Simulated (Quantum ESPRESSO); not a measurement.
## Ti4Mo3: work function with PBE

The system is Ti4Mo3, a slab with vacuum.

```
Ti Mo
1.0
     2.84799    0.00000    0.00000
    -1.06465    2.64151    0.00000
     0.00000    0.00000   27.75216
Ti Mo
4 3
Direct
  0.50000 0.50000 0.27025
  0.50000 0.50000 0.42342
  0.50000 0.50000 0.57658
  0.50000 0.50000 0.72975
  0.00000 0.00000 0.34683
  0.00000 0.00000 0.50000
  0.00000 0.00000 0.65317
```

```yaml
Program: Quantum ESPRESSO 7.5
Task: work function
Functional: PBE
Potentials_or_basis: PseudoDojo 0.4.1 SR PBE standard
Cutoff: 1143 eV
Density_cutoff: 4572 eV
k_mesh: 10 × 10 × 1
Occupations: fermi-dirac, width 0.05 eV
Spin: no spin polarisation
Boundary_across_the_vacuum: none
Mixing_mode: local-TF
Mixing_beta: 0.3
Most_SCF_iterations: 150
SCF_threshold: 7e-09 Ry
```

The largest force is 0.719 eV/Å. The band gap on the k mesh is none (metal or under the smearing width) and the work function of the upper face is 4.33 eV. The work function of the lower face is 4.33 eV.

Forces on the atoms (eV/Å):
```
Ti   0.000  0.000  0.595
Mo   0.000  0.000 -0.719
Ti   0.000  0.000  0.116
Mo   0.000  0.000  0.000
Ti   0.000  0.000 -0.116
Mo   0.000  0.000  0.719
Ti   0.000  0.000 -0.595
```

Levels at points of the mesh, in eV from the Fermi level:
```
             k point  band 41  band 42  band 43  band 44  band 45  band 46  band 47  band 48  band 49  band 50
  (0.00, 0.00, 0.00)    -0.14     0.00     0.11     0.13     0.13     0.27     0.36     0.70     0.83     0.88
 (0.00, -0.50, 0.00)    -1.00    -0.35    -0.15     0.16     0.40     0.47     1.12     1.18     1.51     1.85
 (-0.50, 0.00, 0.00)    -1.00    -0.35    -0.15     0.16     0.40     0.47     1.12     1.18     1.51     1.85
(-0.50, -0.50, 0.00)    -1.05    -0.59    -0.53     0.21     1.28     1.43     1.50     1.63     1.85     2.09
```

It took 14 min on 2 MPI ranks on Arm Neoverse V2, on a shared host, peak memory 1.4 GiB a rank.
